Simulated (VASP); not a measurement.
# H4NF (P6_3mc) in VASP: single point with PBE

Aim: the single point of H4NF with PBE.

Program: VASP 6.6.1. These are calculated values, not measurements. Logs are shortened: lines on timing, memory, paths and dates and some standing lists are left out, and cuts for length are marked.

## Step 1: Starting point

It takes space group P6_3mc (No. 186, hexagonal). Conventional cell: a = 4.436 Å, b = 4.436 Å, c = 7.158 Å, α = 90.00°, β = 90.00°, γ = 120.00°. H (site symmetry 3m) has 1 N at 1.05 Å as nearest neighbours. H (site symmetry m) has 1 N at 1.05 Å as nearest neighbours. Around N (site symmetry 3m) lie 4 H at 1.05 Å. F (site symmetry 3m) has 4 H at 1.64 to 1.66 Å as nearest neighbours.

## Step 2: Single point, PBE

File INCAR:

```
SYSTEM = H4NF
  PREC = Accurate
  ENCUT = 520
  EDIFF = 1E-6
  ISMEAR = -1
  SIGMA = 0.02
  LREAL = .FALSE.
  LASPH = .TRUE.
  NELM = 100
  ALGO = Normal
  ISIF = 2
  LWAVE = .FALSE.
  LCHARG = .TRUE.
  GGA = PE
  LELF = .TRUE.
  LVHAR = .TRUE.
  NBANDS = 28
```

File KPOINTS:

```
regular mesh
0
G
  5 5 3
  0 0 0
```

File POSCAR:

```
H4NF
1.0
    4.4360000000      0.0000000000      0.0000000000
   -2.2180000000      3.8416886912      0.0000000000
    0.0000000000      0.0000000000      7.1580000000
H N F
8 2 2
Direct
    0.3333333333      0.6666666667      0.2273010876
    0.6666666667      0.3333333333      0.7273010876
    0.4623077930      0.5376922070      0.4230887837
    0.9246155861      0.4623077930      0.9230887837
    0.4623077930      0.9246155861      0.4230887837
    0.5376922070      0.4623077930      0.9230887837
    0.0753844139      0.5376922070      0.4230887837
    0.5376922070      0.0753844139      0.9230887837
    0.3333333333      0.6666666667      0.3743216251
    0.6666666667      0.3333333333      0.8743216251
    0.3333333333      0.6666666667     -0.0023890638
    0.6666666667      0.3333333333      0.4976109362
```

Potentials or basis: VASP PAW PBE potentials, release 64 (H, N, F).

Command:

```bash
$ cat potpaw_PBE.64/H/POTCAR potpaw_PBE.64/N/POTCAR potpaw_PBE.64/F/POTCAR > POTCAR
$ mpirun -np 1 vasp_std > vasp.out
```

OUTCAR:

```text
SYSTEM = H4NF
   PREC = Accurate
   ENCUT = 520
   EDIFF = 1E-6
   ISMEAR = -1
   LREAL = .FALSE.
   LASPH = .TRUE.
   NELM = 100
   ISIF = 2
   GGA = PE

 ion  position               nearest neighbor table
   1  0.333  0.667  0.227-   9 1.05
   2  0.667  0.333  0.727-  10 1.05
   3  0.462  0.538  0.423-   9 1.05
   4  0.925  0.462  0.923-  10 1.05
   5  0.462  0.925  0.423-   9 1.05
   6  0.538  0.462  0.923-  10 1.05
   7  0.075  0.538  0.423-   9 1.05
   8  0.538  0.075  0.923-  10 1.05
   9  0.333  0.667  0.374-   7 1.05   3 1.05   5 1.05   1 1.05
  10  0.667  0.333  0.874-   4 1.05   6 1.05   8 1.05   2 1.05
  11  0.333  0.667  0.998-
  12  0.667  0.333  0.498-

  LATTYP: Found a hexagonal cell.
 ALAT       =     4.4360000000
 C/A-ratio  =     1.6136158702

  Lattice vectors:

 A1 = (   4.4360000000,   0.0000000000,   0.0000000000)
 A2 = (  -2.2180000000,   3.8416886912,   0.0000000000)
 A3 = (   0.0000000000,   0.0000000000,   7.1580000000)

Analysis of symmetry for initial positions (statically):
=====================================================================
 Subroutine PRICEL returns:
 Original cell was already a primitive cell.

 Routine SETGRP: Setting up the symmetry group for a
 hexagonal supercell.

 Subroutine GETGRP returns: Found 12 space group operations
 (whereof  6 operations were pure point group operations)
 out of a pool of 24 trial point group operations.

The static configuration has the point symmetry C_3v.
 The point group associated with its full space group is C_6v.

Analysis of symmetry for dynamics (positions and initial velocities):
=====================================================================
 Subroutine PRICEL returns:
 Original cell was already a primitive cell.

 Routine SETGRP: Setting up the symmetry group for a
 hexagonal supercell.

 Subroutine GETGRP returns: Found 12 space group operations
 (whereof  6 operations were pure point group operations)
 out of a pool of 24 trial point group operations.

The dynamic configuration has the point symmetry C_3v.
 The point group associated with its full space group is C_6v.

 Subroutine INISYM returns: Found 12 space group operations
 (whereof  6 operations are pure point group operations),
 and found     1 'primitive' translations

----------------------------------------------------------------------------------------

                                     Primitive cell

  volume of cell :     121.9847

  direct lattice vectors                    reciprocal lattice vectors
     4.436000000  0.000000000  0.000000000     0.225428314  0.130151098  0.000000000
    -2.218000000  3.841688691  0.000000000     0.000000000  0.260302195  0.000000000
     0.000000000  0.000000000  7.158000000     0.000000000  0.000000000  0.139703828

  length of vectors
     4.436000000  4.436000000  7.158000000     0.260302195  0.260302195  0.139703828

  position of ions in fractional coordinates (direct lattice)
     0.333333333  0.666666667  0.227301088
     0.666666667  0.333333333  0.727301088
     0.462307793  0.537692207  0.423088784
     0.924615586  0.462307793  0.923088784
     0.462307793  0.924615586  0.423088784
     0.537692207  0.462307793  0.923088784
     0.075384414  0.537692207  0.423088784
     0.537692207  0.075384414  0.923088784
     0.333333333  0.666666667  0.374321625
     0.666666667  0.333333333  0.874321625
     0.333333333  0.666666667  0.997610936
     0.666666667  0.333333333  0.497610936

  ion indices of the primitive-cell ions
   primitive index   ion index
                 1           1
                 2           2
                 3           3
                 4           4
                 5           5
                 6           6
                 7           7
                 8           8
                 9           9
                10          10
                11          11
                12          12

----------------------------------------------------------------------------------------

 KPOINTS: regular mesh

Automatic generation of k-mesh.
 Grid dimensions read from file:
 generate k-points for:    5    5    3

 Generating k-lattice:

  Cartesian coordinates                     Fractional coordinates (reciprocal lattice)
     0.045085663  0.026030220  0.000000000     0.200000000  0.000000000  0.000000000
     0.000000000  0.052060439  0.000000000     0.000000000  0.200000000  0.000000000
     0.000000000  0.000000000  0.046567943     0.000000000  0.000000000  0.333333333

  Length of vectors
     0.052060439  0.052060439  0.046567943

  Shift w.r.t. Gamma in fractional coordinates (k-lattice)
     0.000000000  0.000000000  0.000000000

 Subroutine IBZKPT returns following result:
 ===========================================

 Found     10 irreducible k-points:

 Following reciprocal coordinates:
            Coordinates               Weight
  0.000000  0.000000  0.000000      1.000000
  0.200000  0.000000  0.000000      6.000000
  0.400000  0.000000  0.000000      6.000000
  0.200000  0.200000  0.000000      6.000000
  0.400000  0.200000  0.000000      6.000000
  0.000000  0.000000  0.333333      2.000000
  0.200000  0.000000  0.333333     12.000000
  0.400000  0.000000  0.333333     12.000000
  0.200000  0.200000  0.333333     12.000000
  0.400000  0.200000  0.333333     12.000000
   k-points           NKPTS =     10   k-points in BZ     NKDIM =     10   number of bands    NBANDS=     28
   number of dos      NEDOS =    301   number of ions     NIONS =     12
   total plane-waves  NPLWV =  69984
   dimension x,y,z NGX =    36 NGY =   36 NGZ =   54
   dimension x,y,z NGXF=    72 NGYF=   72 NGZF=  108
   ions per type =               8   2   2
   NGX,Y,Z   is equivalent  to a cutoff of  13.49, 13.49, 12.54 a.u.
   NGXF,Y,Z  is equivalent  to a cutoff of  26.98, 26.98, 25.08 a.u.
 SYSTEM =  H4NF
   PREC   = accura    normal or accurate (medium, high low for compatibility)
   ISTART =      0    job   : 0-new  1-cont  2-samecut
   ICHARG =      2    charge: 1-file 2-atom 10-const
   ISPIN  =      1    spin polarized calculation?
   LNONCOLLINEAR =      F non collinear calculations
   LSORBIT =      F    spin-orbit coupling
   LASPH  =      T    aspherical Exc in radial PAW
   ENCUT  =  520.0 eV  38.22 Ry    6.18 a.u.   8.25  8.25 13.31*2*pi/ulx,y,z
   NELM   =    100;   NELMIN=  2; NELMDL= -5     # of ELM steps
   EDIFF  = 0.1E-05   stopping-criterion for ELM
   LREAL  =      F    real-space projection
   EDIFFG = 0.1E-04   stopping-criterion for IOM
   NSW    =      0    number of steps for IOM
   IBRION =     -1    ionic relax: 0-MD 1-quasi-New 2-CG
   NFREE  =      0    steps in history (QN), initial steepest desc. (CG)
   ISIF   =      2    stress and relaxation
   ISYM   =      2    0-nonsym 1-usesym 2-fastsym
   POTIM  = 0.5000    time-step for ionic-motion
   TEBEG  =    0.0;   TEEND  =   0.0 temperature during run
   PSTRESS=    0.0 pullay stress
   NELECT =      32.0000    total number of electrons
   NUPDOWN=      -1.0000    fix difference up-down
   EMIN   =  10.00;   EMAX   =-10.00  energy-range for DOS
   EFERMI =   0.00;   METHOD = LEGACY
   ISMEAR =    -1;   SIGMA  =   0.02  broadening in eV -4-tet -1-fermi 0-gaus
   EFERMI_NEDOS =   21; number of points for ismear=-14 and -15
   IALGO  =     38    algorithm
   IMIX   =      4    mixing-type and parameters
     AMIX     =   0.40;   BMIX     =  1.00
     AMIX_MAG =   1.60;   BMIX_MAG =  1.00
  volume/ion in A,a.u.               =      10.17        68.60
  Fermi-wavevector in a.u.,A,eV,Ry     =   1.047988  1.980410 14.942994  1.098279
  Thomas-Fermi vector in A             =   2.182891
   LORBIT       =      0    0 simple, 1 ext, 2 COOP (PROOUT), +10 PAW based schemes
   GGA     = PE    functional components
   LHFCALC =     F    Hartree Fock is set to
   AEXX    =    0.0000 exact exchange contribution
   IVDW    =     0    specifies the selected vdW correction
   LEPSILON=     F    determine dielectric tensor
   LRPA    =     F    only Hartree local field effects (RPA)
 non-spin polarized calculation
  energy-cutoff  :      520.00
  volume of cell :      121.98
 maximum number of plane-waves:      3298
 NGX is ok and might be reduce to    36
   NGX = 17   NGY = 17   NGZ = 27

 number of electron      32.0000014 magnetization

 Free energy of the ion-electron system (eV)
  ---------------------------------------------------
  ext. energy  EPLUGINS =         0.00000000
  ---------------------------------------------------
  free energy    TOTEN  =       -58.62255924 eV

  energy without entropy =      -58.62255924  energy(sigma->0) =      -58.62255924

 E-fermi :  -3.7504     XC(G=0):  -6.5738

 val. band max:       -4.2315879511   @ k =   0.4000   0.2000   0.0000
 cond. band min:       1.7766702720   @ k =   0.0000   0.0000   0.0000
 fundamental gap:      6.0082582231
 Fermi energy:        -3.7504479982

 k-point     1 :       0.0000    0.0000    0.0000
  band No.  band energies     occupation
      1     -23.5380      2.00000
      2     -23.4430      2.00000
      3     -19.3830      2.00000
      4     -19.2137      2.00000
      5      -9.2115      2.00000
      6      -9.2115      2.00000
[... 20 lines left out ...]
     27       9.4713      0.00000
     28      11.1904      0.00000

 k-point     2 :       0.2000    0.0000    0.0000
  band No.  band energies     occupation
      1     -23.5098      2.00000
      2     -23.4297      2.00000
      3     -19.4072      2.00000
      4     -19.2661      2.00000
      5      -9.3764      2.00000
      6      -9.2612      2.00000
[... 20 lines left out ...]
     27       9.5292      0.00000
     28      10.3314      0.00000

 k-point     3 :       0.4000    0.0000    0.0000
  band No.  band energies     occupation
      1     -23.4575      2.00000
      2     -23.4142      2.00000
      3     -19.4370      2.00000
      4     -19.3615      2.00000
      5      -9.4435      2.00000
      6      -9.3382      2.00000
[... 20 lines left out ...]
     27       9.8047      0.00000
     28       9.8421      0.00000

 k-point     4 :       0.2000    0.2000    0.0000
  band No.  band energies     occupation
      1     -23.4689      2.00000
      2     -23.4161      2.00000
      3     -19.4331      2.00000
      4     -19.3414      2.00000
      5      -9.4133      2.00000
      6      -9.3722      2.00000
[... 20 lines left out ...]
     27       9.5483      0.00000
     28      10.1041      0.00000

 k-point     5 :       0.4000    0.2000    0.0000
  band No.  band energies     occupation
      1     -23.4354      2.00000
      2     -23.4151      2.00000
      3     -19.4362      2.00000
      4     -19.4010      2.00000
      5      -9.4555      2.00000
      6      -9.3670      2.00000
[... 20 lines left out ...]
     27       9.8073      0.00000
     28       9.9679      0.00000

 k-point     6 :       0.0000    0.0000    0.3333
  band No.  band energies     occupation
      1     -23.5146      2.00000
      2     -23.4672      2.00000
      3     -19.3406      2.00000
      4     -19.2560      2.00000
      5      -9.1784      2.00000
      6      -9.1784      2.00000
[... 20 lines left out ...]
     27       9.8783      0.00000
     28      10.4858      0.00000

 k-point     7 :       0.2000    0.0000    0.3333
  band No.  band energies     occupation
      1     -23.4902      2.00000
      2     -23.4501      2.00000
      3     -19.3722      2.00000
      4     -19.3016      2.00000
      5      -9.3062      2.00000
      6      -9.2263      2.00000
[... 20 lines left out ...]
     27       9.8243      0.00000
     28      10.0881      0.00000

 k-point     8 :       0.4000    0.0000    0.3333
  band No.  band energies     occupation
      1     -23.4467      2.00000
      2     -23.4250      2.00000
      3     -19.4187      2.00000
      4     -19.3810      2.00000
      5      -9.3556      2.00000
      6      -9.3005      2.00000
[... 20 lines left out ...]
     27       9.8349      0.00000
     28      10.0542      0.00000

 k-point     9 :       0.2000    0.2000    0.3333
  band No.  band energies     occupation
      1     -23.4556      2.00000
      2     -23.4293      2.00000
      3     -19.4106      2.00000
      4     -19.3647      2.00000
      5      -9.3317      2.00000
      6      -9.3303      2.00000
[... 20 lines left out ...]
     27       9.6951      0.00000
     28       9.7899      0.00000

 k-point    10 :       0.4000    0.2000    0.3333
  band No.  band energies     occupation
      1     -23.4301      2.00000
      2     -23.4200      2.00000
      3     -19.4280      2.00000
      4     -19.4104      2.00000
      5      -9.4069      2.00000
      6      -9.3150      2.00000
[... 20 lines left out ...]
     27       9.8062      0.00000
     28       9.9369      0.00000

------------------------ aborting loop because EDIFF is reached ----------------------------------------

  FORCE on cell =-STRESS in cart. coord.  units (eV):
  Direction    XX          YY          ZZ          XY          YZ          ZX
  --------------------------------------------------------------------------------------
  -------------------------------------------------------------------------------------
  Total        0.2343781      0.2343781      0.3005441      0.0000000     -0.0000000      0.0000000
  in kB        3.0783796      3.0783796      3.9474211      0.0000000     -0.0000000      0.0000000
  external PRESSURE =       3.3680601 kB  Pullay stress =       0.0000000 kB

 VOLUME and BASIS-vectors are now :
 -----------------------------------------------------------------------------
  energy-cutoff  :      520.00
  volume of cell :      121.98
      direct lattice vectors                 reciprocal lattice vectors
     4.436000000  0.000000000  0.000000000     0.225428314  0.130151098  0.000000000
    -2.218000000  3.841688691  0.000000000     0.000000000  0.260302195  0.000000000
     0.000000000  0.000000000  7.158000000     0.000000000  0.000000000  0.139703828

 POSITION                                       TOTAL-FORCE (eV/Angst)
 -----------------------------------------------------------------------------------
     -0.00000      2.56113      1.62702        -0.000000      0.000000      0.025101
      2.21800      1.28056      5.20602        -0.000000      0.000000      0.025101
      0.85820      2.06565      3.02847        -0.001344      0.000776     -0.004295
      3.07620      1.77604      6.60747        -0.001344     -0.000776     -0.004295
     -0.00000      3.55209      3.02847        -0.000000     -0.001551     -0.004295
      1.35980      1.77604      6.60747         0.001344     -0.000776     -0.004295
     -0.85820      2.06565      3.02847         0.001344      0.000776     -0.004295
      2.21800      0.28960      6.60747         0.000000      0.001551     -0.004295
     -0.00000      2.56113      2.67939        -0.000000      0.000000      0.002047
      2.21800      1.28056      6.25839        -0.000000      0.000000      0.002047
     -0.00000      2.56113      7.14090        -0.000000     -0.000000     -0.014264
      2.21800      1.28056      3.56190        -0.000000      0.000000     -0.014264
 -----------------------------------------------------------------------------------
    total drift:                                0.000000      0.000000     -0.000976

  FREE ENERGIE OF THE ION-ELECTRON SYSTEM (eV)
  ---------------------------------------------------
  free  energy   TOTEN  =       -58.6225592384 eV

  energy  without entropy=      -58.6225592384  energy(sigma->0) =      -58.62255924
```

It took 42 s on 1 thread of Intel Xeon Platinum 8259CL at 2.50GHz (Skylake/Cascade Lake), shared host; peak memory 0.24 GiB.

Results:

```yaml
Free_energy: -58.6226 eV
Pressure: 0.3 GPa
Largest_force: 0.025 eV/Å
Band_gap_on_the_k_mesh: 6.01 eV, indirect (least direct gap 6.25 eV)
```

Forces in eV/Å, atoms in the order of the input:
```
H    0.000  0.000  0.025
H    0.000  0.000  0.025
H   -0.001  0.001 -0.004
H   -0.001 -0.001 -0.004
H    0.000 -0.002 -0.004
H    0.001 -0.001 -0.004
H    0.001  0.001 -0.004
H    0.000  0.002 -0.004
N    0.000  0.000  0.002
N    0.000  0.000  0.002
F    0.000  0.000 -0.014
F    0.000  0.000 -0.014
```

Caveat: an odd mesh through Γ misses points on the zone boundary, where band edges often lie.
